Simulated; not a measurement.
**Review of an SCF result for MnBi2Te4**

The cell (7 atoms) is MnBi2Te4 as a measured crystal structure (space group R-3m). Source: COD entry 7210230; the sample's temperature and pressure aren't taken into account, and it need not be the stable phase.

Computed with an electronic-structure code, DFT, PBEsol+U, PAW, plane waves, scalar-relativistic.

```yaml
crystal:
  lattice:
    - [2.16684907, 1.25103089, 13.63677]
    - [-2.16684907, 1.25103089, 13.63677]
    - [0.0, -2.50206179, 13.63677]
  atoms:
    - { symbol: Mn, position: [0.0, 0.0, 0.0], spin: 4.5 }
    - { symbol: Bi, position: [0.4249, 0.4249, 0.4249] }
    - { symbol: Bi, position: [0.5751, 0.5751, 0.5751] }
    - { symbol: Te, position: [0.1333, 0.1333, 0.1333] }
    - { symbol: Te, position: [0.8667, 0.8667, 0.8667] }
    - { symbol: Te, position: [0.2944, 0.2944, 0.2944] }
    - { symbol: Te, position: [0.7056, 0.7056, 0.7056] }
magnetization:
  spin_polarized: true
hamiltonian:
  xc: pbesol
  pseudopotentials: { kind: paw }
  hubbard: { sites: [{ species: Mn, l: d, u_eff: 3.9 }] }
basis:
  ecutwfc: 420
kpoints:
  mp_grid: { grid: [5, 5, 5] }
scf:
  occupations: { method: fermi_dirac, width: 0.02 }
  lower_state_search: "off"
output:
  forces: true
  stress: true
  write_density: true
  write_potential: true
  elf: true
  volumetric_format: npy
```

Command:
```sh
dft run input.yaml --threads 2 --pin off --max-ram 5120MiB --backend cpu --events-out ev --progress --plain --runs-dir out
```

It took 43 s on 2 threads of Arm Neoverse V1, with other jobs on the host, peak memory 0.94 GiB.

The end of the output:

```
SCF converged after 13 iterations
Magnetization: 5.0000 μB (57.0000 up, 52.0000 down)
Absolute magnetization: 5.0759 μB (∫|ρ↑−ρ↓|, with the PAW one-centre terms)
Spin contamination: 0.0319 ħ² per cell (⟨S²⟩ above its minimum at these occupations)
Per-site moments (μB) at R_I (Å): [(4.6047, 1.2234), (0.0235, 1.2494), (0.0235, 1.2494), (0.0223, 1.2494), (0.0223, 1.2494), (-0.0076, 1.2234), (-0.0076, 1.2234)]
Free energy (F): -55958.910675 eV
Harris-Foulkes:  -55958.910675 eV  (|F-HF|=2.76e-9)
Internal energy: -55958.910675 eV  (E = F + TS)
E sigma→0 (E₀):  -55958.910675 eV
Entropy (-TS):   -0.000000 eV (-0.000 meV/atom)
Fermi energy:    9.551661 eV
--- Forces (eV/Å), atoms counted from 1 ---
  atom   1  Mn    -0.00000000    -0.00000000     0.00000000
  atom   2  Bi    -0.00000000     0.00000000    -0.33121101
  atom   3  Bi     0.00000000    -0.00000000     0.33121101
  atom   4  Te     0.00000000    -0.00000000     0.12374352
  atom   5  Te    -0.00000000     0.00000000    -0.12374352
  atom   6  Te     0.00000000     0.00000000    -0.00514843
  atom   7  Te    -0.00000000    -0.00000000     0.00514843
--- Stress (GPa, compression-positive) ---
       -0.563910       0.000000       0.000000
        0.000000      -0.563910       0.000000
        0.000000       0.000000      -1.065239
  P = ⅓ Tr σ = -0.7310 GPa (-7.310 kbar)
```

A static U favours moments and orbital order; the result depends on U and need not be the measured state. With one magnetic atom in the cell its copies can only be parallel; orders in a larger cell may lie lower.

Site moments are taken inside atomic spheres and don't add up to the total.

Eigenvalues of the Hubbard occupation matrices: Mn1 up 0.99 0.99 1.00 1.00 1.00, down 0.02 0.02 0.02 0.12 0.12.

Q: The run converged. Is this the lowest state of the cell, and if not, what lies lower and how is it reached?

A: None of the other runs went lower. It is the lowest of 2 states reached by 12 converged runs, and the next lies 652 meV/atom higher (non-magnetic (no spin polarisation), no gap on the k-mesh). That doesn't prove a ground state. Orders that need a larger cell or non-collinear spins weren't tried.
